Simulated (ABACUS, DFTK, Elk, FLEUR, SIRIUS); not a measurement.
**Fitting the PBEsol energy curve of YN**

It takes space group Fm-3m (No. 225, cubic). The conventional cell has a = 4.877 Å, b = 4.877 Å, c = 4.877 Å, α = 90.00°, β = 90.00°, γ = 90.00°. Y (site symmetry m-3m) is surrounded by 6 N at 2.44 Å. Around N (site symmetry m-3m) lie 6 Y at 2.44 Å.

The cell was scaled at fixed shape and fractions and run with SIRIUS, all-electron FP-LAPW, apw+lo standard; PBEsol, k mesh 9 × 9 × 9 on the cell of 2 atoms, fermi-dirac occupations of 0.05 eV, no spin polarisation, no spin-orbit coupling. Energies are those that the program minimises, any entropy of the smearing included.

```tsv
V (Å³/atom)	energy over the lowest row (meV/atom)
13.6300	18.71
13.9200	5.69
14.2100	0.00
14.5000	?
14.7900	7.28
15.0800	19.26
15.3700	36.02
```

Task: Fit the third-order Birch-Murnaghan form, give V0, B0 and B′, and predict the energy left open.

Result: With y = (V0/V)^(2/3), E = E0 + (9 V0 B0/16) [(y - 1)³ B′ + (y - 1)² (6 - 4y)]. Least squares through the rows shown give V0 = 14.3197 Å³/atom, E0 = -0.50 meV, B0 = 170.7 GPa (1 eV/Å³ = 160.218 GPa) and B′ = 3.94, with a largest miss of 0.05 meV. At V = 14.5000 the form with these constants gives 0.68 meV; the run gave 0.72 meV an atom. Other set-ups at this level, from all their volumes (Å³/atom, GPa): ABACUS, PseudoDojo NC SR 0.4.1 PBEsol standard, plane waves: V0 14.316, B0 171.3; DFTK, PseudoDojo SR PBEsol 0.4.1 standard (PBEsol): V0 14.319, B0 171; Elk, all-electron APW+lo, large basis: V0 14.316, B0 170.8; FLEUR, all-electron, FLAPW: V0 14.318, B0 171.2.

Wall time of the runs with 2 atoms in the input, where recorded: PBEsol equation of state in Elk, 4 min on 2 threads. Each time covers all that its run computed. The hosts were shared, so the times are rough.
